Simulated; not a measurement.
An elastic constant from a strain scan in ZrS

Level of theory: DFT PBEsol, scalar-relativistic, plane waves, PAW. Cutoff 420 eV, Γ-centred 20×20×20 k-points, Gaussian smearing of 0.15 eV. No spin polarisation. Energies are free energies at this smearing, counted from the undisturbed cell; pressure is positive in compression.

The undisturbed cell (relaxed at this level; it needn't be the usual structure):

```
Zr S
1.0
     0.00000    2.58308    2.58308
     2.58308    0.00000    2.58308
     2.58308    2.58308    0.00000
Zr S
1 1
Direct
  0.00000 0.00000 0.00000
  0.50000 0.50000 0.50000
```

The cell is strained by ε times the Voigt pattern (0, 0, 0, 1, 0, 0) (xx, yy, zz, yz, xz, xy; engineering shear) with fractional coordinates fixed. The cell holds 2 atoms in V0 = 34.47 Å³. The stress column is τ = (1/V0) dE/dε, got from the stress tensor σ (compression positive) at each point as −det(1 + εP) σ : P(1 + εP)⁻¹, with P the pattern as a tensor.

| ε | ΔE (meV/atom) | τ (GPa) |
| --- | --- | --- |
| -0.0175 | 0.495 | -0.525 |
| -0.0150 | 0.364 | -0.451 |
| -0.0125 | 0.253 | -0.376 |
| -0.0100 | 0.162 | -0.301 |
| -0.0075 | 0.091 | -0.226 |
| -0.0050 | 0.040 | -0.151 |
| -0.0025 | 0.009 | -0.075 |
| 0.0000 | 0.000 | 0.000 |
| 0.0025 | 0.009 | 0.075 |
| 0.0050 | 0.040 | 0.151 |
| 0.0075 | 0.091 | 0.226 |
| 0.0100 | 0.162 | 0.301 |
| 0.0125 | 0.253 | 0.376 |
| 0.0150 | 0.364 | 0.451 |
| 0.0175 | 0.495 | 0.525 |
| 0.0200 | ? | ? |

Question: Which combination of elastic constants does this scan measure, and how large is it?

Answer: For small ε, τ = τ0 + Kε with K = pᵀCp, which for this pattern is C44 in the cubic axes. The parabola through τ at ε = -0.0025, 0 and 0.0025 has slope K = 30 GPa at zero. The energies per cell, E = NΔE, of the wider pair ε = ±0.0175 give K = 2[E(ε₊)/ε₊ − E(ε₋)/ε₋]/[(ε₊ − ε₋)V0] = 30 GPa, in agreement.

Question: Predict the withheld row at ε = 0.0200 from the harmonic law, and compare.

Answer: ΔE = V0(τ0 ε + Kε²/2)/N = 0.649 meV/atom and τ = 0.60 GPa. The calculation gives 0.646 meV/atom and 0.60 GPa, a miss of 0.01 meV/atom at most, so the harmonic law still holds here.

In a metal these slopes depend on the k mesh and the smearing.

Cost: 9 of the runs behind this (PBEsol single point; inputs of 2 atoms) took 5.3 to 19 s of wall time each (median 19 s), on one thread of Intel Xeon 6975P-C (Granite Rapids). Launch command: `dft run input.yaml --threads 1 --pin off --max-ram 2560MiB --backend cpu --events-out ev --progress --plain --runs-dir out`. The hosts were shared, so the times are rough. The program was a development build.
